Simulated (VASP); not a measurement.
Here is a VASP 6.6.1 calculation.

INCAR

```
SYSTEM = AlPt
  ALGO = Normal
  EDIFF = 1E-6
  EDIFFG = -0.01
  ENCUT = 600
  GGA = PE
  IBRION = 2
  ISIF = 3
  ISMEAR = -1
  LASPH = .TRUE.
  LCHARG = .FALSE.
  LREAL = .FALSE.
  LWAVE = .FALSE.
  NELM = 60
  NSW = 40
  PREC = Accurate
  PSTRESS = 100
  SIGMA = 0.05
```

The input KPOINTS:

```
k-points
0
G
  5 5 5
  0 0 0
```

The input POSCAR:

```
AlPt
1.0
    4.8789320700      0.0000000000      0.0000000000
    0.0000000000      4.8789320700      0.0000000000
    0.0000000000      0.0000000000      4.8789320700
Pt Al
4 4
Direct
    0.8449369400      0.6550630600      0.3449369400
    0.6550630600      0.3449369400      0.8449369400
    0.3449369400      0.8449369400      0.6550630600
    0.1550630600      0.1550630600      0.1550630600
    0.1559679000      0.3440321000      0.6559679000
    0.3440321000      0.6559679000      0.1559679000
    0.6559679000      0.1559679000      0.3440321000
    0.8440321000      0.8440321000      0.8440321000
```

Potentials or basis: VASP PAW PBE potentials, release 64 (Pt, Al).

The run is started by

```console
$ cat potpaw_PBE.64/Pt/POTCAR potpaw_PBE.64/Al/POTCAR > POTCAR
$ mpirun -np 1 vasp_std > vasp.out
```

(1) What does it give for the band gap on the k mesh?

(2) Estimate the relaxed cell.

(3) Predict the space group after relaxing (to 0.05 Å).

(4) Predict the relaxed volume.

Results:

(1) none (metal or under the smearing width).

(2) a = 4.837 Å, b = 4.837 Å, c = 4.837 Å, α = 90.00°, β = 90.00°, γ = 90.00°.

(3) P2_13 (No. 198).

(4) 14.15 Å³/atom.

Caveat: the cell is relaxed towards a set pressure, so the enthalpy falls and the energy may rise.

Run time: the PBE cell relaxation behind this (8 atoms in its input) took 5.2 min of wall time on one MPI rank of AMD EPYC 7571. The host was shared with other jobs.
